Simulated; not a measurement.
**Could GePt3 exist in this structure?**

Plane-wave DFT with scalar-relativistic PAW potentials. The crystal relaxes under PBE to C2/m with a = 7.955 Å, b = 7.944 Å, c = 5.536 Å, β = 134.1°, 15.71 Å³/atom. No spin polarisation. Whether it is the stable form of this composition wasn't checked.

```cif
data_structure
_symmetry_space_group_name_H-M 'P 1'
_symmetry_Int_Tables_number 1
_cell_length_a 5.6226
_cell_length_b 5.6226
_cell_length_c 5.5364
_cell_angle_alpha 119.511
_cell_angle_beta 119.511
_cell_angle_gamma 89.892
_cell_volume 125.68
loop_
_atom_site_label
_atom_site_type_symbol
_atom_site_fract_x
_atom_site_fract_y
_atom_site_fract_z
_atom_site_occupancy
Ge1 Ge 0.27231 0.27231 0.49748 1
Ge2 Ge 0.72769 0.72769 0.50252 1
Pt1 Pt 0.26676 0.73324 0.50000 1
Pt2 Pt 0.73324 0.26676 0.50000 1
Pt3 Pt 0.72145 0.72145 0.05055 1
Pt4 Pt 0.27855 0.27855 0.94945 1
Pt5 Pt 0.80221 0.19779 0.00000 1
Pt6 Pt 0.19779 0.80221 0.00000 1
```

Task: Test it against the elements, against displacements at the zone centre and against strain.

Result:
- Energy over the elements: -0.317 eV/atom (PBE, standard states in the same functional, gases uncorrected)
- Optical modes at Γ: all 21 real, 50 to 238 cm⁻¹ (PBEsol, no gap at this level, so no LO-TO term)
- Least eigenvalue of the elastic tensor: 48 GPa (PBEsol, smearing 0.15 eV on a cell relaxed with it; where the run has no gap this value hangs on mesh and smearing)

It passes all three tests. So it is a local minimum against everything tried and bound against the elements. Modes at other wave vectors, other structures and decomposition into other compounds weren't tested here. The modes and the tensor belong to cells relaxed at their own level (15.08 Å³/atom for the tensor), not to the cell shown; modes and shear constants soften as a cell grows, so the larger cell shown may fail a test that the smaller one passes.

Spin-orbit coupling is left out, which matters for the bands of heavy elements.

Time and hardware: 6 of the runs behind this took 0.92 s to 53 min of wall time each (median 2.9 s), on 1 to 4 threads of Arm Neoverse V1 or Intel Xeon 6975P-C (Granite Rapids), where recorded. For example: PBEsol phonon run, 14 min on 4 threads; PBEsol elastic-constant run (8 atoms), 53 min on 4 threads. Launch command of the longest: `dft run input.yaml --threads 4 --pin off --max-ram 12288MiB --backend cpu --events-out ev --progress --plain --runs-dir out`. This isn't a like-for-like benchmark. Some hosts were shared, so the times are rough. The program was a development build.
